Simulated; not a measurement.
# Run, Zn2NCl

Input file of the program:

```yaml
crystal:
  lattice:
    - [6.088796, 0.0, 0.0]
    - [0.0, 7.335923, 0.0]
    - [0.0, 0.0, 5.893343]
  atoms:
    - { symbol: Zn, position: [0.37743, 0.32463, 0.67579] }
    - { symbol: Zn, position: [0.62257, 0.67537, 0.17579] }
    - { symbol: Zn, position: [0.12257, 0.82463, 0.17579] }
    - { symbol: Zn, position: [0.87743, 0.17537, 0.67579] }
    - { symbol: Zn, position: [0.02889, 0.44746, 0.32418] }
    - { symbol: Zn, position: [0.97111, 0.55254, 0.82418] }
    - { symbol: Zn, position: [0.47111, 0.94746, 0.82418] }
    - { symbol: Zn, position: [0.52889, 0.05254, 0.32418] }
    - { symbol: Cl, position: [0.5814, 0.6222, 0.6244] }
    - { symbol: Cl, position: [0.4186, 0.3778, 0.1244] }
    - { symbol: Cl, position: [0.9186, 0.1222, 0.1244] }
    - { symbol: Cl, position: [0.0814, 0.8778, 0.6244] }
    - { symbol: "N", position: [0.0762, 0.3734, 0.6245] }
    - { symbol: "N", position: [0.9238, 0.6266, 0.1245] }
    - { symbol: "N", position: [0.4238, 0.8734, 0.1245] }
    - { symbol: "N", position: [0.5762, 0.1266, 0.6245] }
  symmetry: { tolerance: 0.0003 }
kpoints:
  mp_grid: { grid: [4, 4, 5], shift: [0, 0, 0] }
magnetization:
  spin_polarized: false
scf:
  occupations: { method: fermi_dirac }
  lower_state_search: "off"
  max_iter: 200
hamiltonian:
  pseudopotentials: { kind: paw }
  xc: pbe
basis:
  ecutwfc: 420
  fft_grid_basis: typed
output:
  forces: true
  stress: true
  eigenvalues: true
  bader: true
  populations: true
  elf: true
  write_potential: true
  volumetric_format: npy
  dos:
    e_range: [-12, 8]
    de: 0.05
    projected: { site_lists: { Cl: [Cl], "N": ["N"], Zn: [Zn] } }
checkpoint:
  read: saved_state
```

The run starts from an earlier solution of this cell. 

Output (shortened):

```
SCF iter   1: F=—  Δρ=6.05e-4  dr2=1.05e-3
SCF iter   2: F=—  Δρ=3.08e-4  dr2=2.34e-4
SCF iter   3: F=—  Δρ=1.18e-4  dr2=4.56e-5
SCF iter   4: F=—  Δρ=4.45e-5  dr2=4.54e-6
SCF iter   5: F=—  Δρ=3.28e-5  dr2=1.78e-6
SCF iter   6: F=—  Δρ=8.38e-6  dr2=1.51e-7
SCF iter   7: F=-32413.6095 eV  Δρ=1.88e-6  dr2=1.10e-8
Free energy (F): -32413.6095 eV
Harris-Foulkes:  -32413.6095 eV  (|F-HF|=9.26e-9)
Internal energy: -32413.6095 eV  (E = F + TS)
E sigma→0 (E₀):  -32413.6095 eV
Entropy (-TS):    0.0000 eV (-0.000 meV/atom)
Fermi energy:    6.8956 eV
--- Per-component energies (eV) ---
  E_band       = 64.4866
  E_kinetic    = 2211.4222
  E_local      = -17098.2699  (includes V_loc(G=0)·N_el)
  E_nonlocal   = 5211.5380
  E_hartree    = 7089.0920
  E_xc         = -1763.7429
  E_vxc        = -1205.6670  (∫ρ·V_xc dr)
  E_paw        = -17766.1055  (= ΣΔE_a)
  E_vpaw       = -3232.7210  (= ΣTr[D̂ρ^β])
  E_aug_tail   = -0.0021  (compensation charges beyond the density's cutoff)
  E_ewald      = -10297.5412
  E_smearing   =  0.0000  (= −TS)
--- Forces (eV/Å), atoms counted from 1 ---
  atom   1  Zn     0.1553    -0.0124     0.0602
  atom   2  Zn    -0.1553     0.0124     0.0602
  atom   3  Zn    -0.1553    -0.0124     0.0602
  atom   4  Zn     0.1553     0.0124     0.0602
  atom   5  Zn     0.0275    -0.0115    -0.0459
  atom   6  Zn    -0.0275     0.0115    -0.0459
  atom   7  Zn    -0.0275    -0.0115    -0.0459
  atom   8  Zn     0.0275     0.0115    -0.0459
  atom   9  Cl     0.0034    -0.0046    -0.0246
  atom  10  Cl    -0.0034     0.0046    -0.0246
  atom  11  Cl    -0.0034    -0.0046    -0.0246
  atom  12  Cl     0.0034     0.0046    -0.0246
  atom  13  N     -0.0430    -0.1000     0.0103
  atom  14  N      0.0430     0.1000     0.0103
  atom  15  N      0.0430    -0.1000     0.0103
  atom  16  N     -0.0430     0.1000     0.0103
--- Stress (GPa, compression-positive) ---
        3.9687       0.0000       0.0000
        0.0000       3.0781       0.0000
        0.0000       0.0000       3.9221
  P = ⅓ Tr σ = 3.6563 GPa (36.563 kbar)
--- Löwdin populations: 16 sites ---
  site symbol       q [e]
     0     Zn     10.6875
     1     Zn     10.6875
     2     Zn     10.6875
     3     Zn     10.6875
     4     Zn     10.7086
     5     Zn     10.7086
     6     Zn     10.7086
     7     Zn     10.7086
     8     Cl      7.6646
     9     Cl      7.6646
    10     Cl      7.6646
    11     Cl      7.6646
    12      N      6.6383
    13      N      6.6383
    14      N      6.6383
    15      N      6.6383
  spilling = 0.0084 (of n_electrons = 144.0000)
--- Bader charges: 16 sites ---
  site symbol  charge [e]  shift [e]
     0     Zn      1.0461     0.0105
     1     Zn      1.0461     0.0105
     2     Zn      1.0461     0.0105
     3     Zn      1.0461     0.0105
     4     Zn      1.0246     0.0121
     5     Zn      1.0246     0.0121
     6     Zn      1.0246     0.0121
     7     Zn      1.0246     0.0121
     8     Cl     -0.6753     0.0012
     9     Cl     -0.6753     0.0012
    10     Cl     -0.6753     0.0012
    11     Cl     -0.6753     0.0012
    12      N     -1.3954     0.0239
    13      N     -1.3954     0.0239
    14      N     -1.3954     0.0239
    15      N     -1.3954     0.0239
```

Origin: a database entry at a rescaled volume.

Run time: the run behind this (16 atoms in its input) took 2.8 min (wall time) on one thread (processor not recorded). The program was a development build.
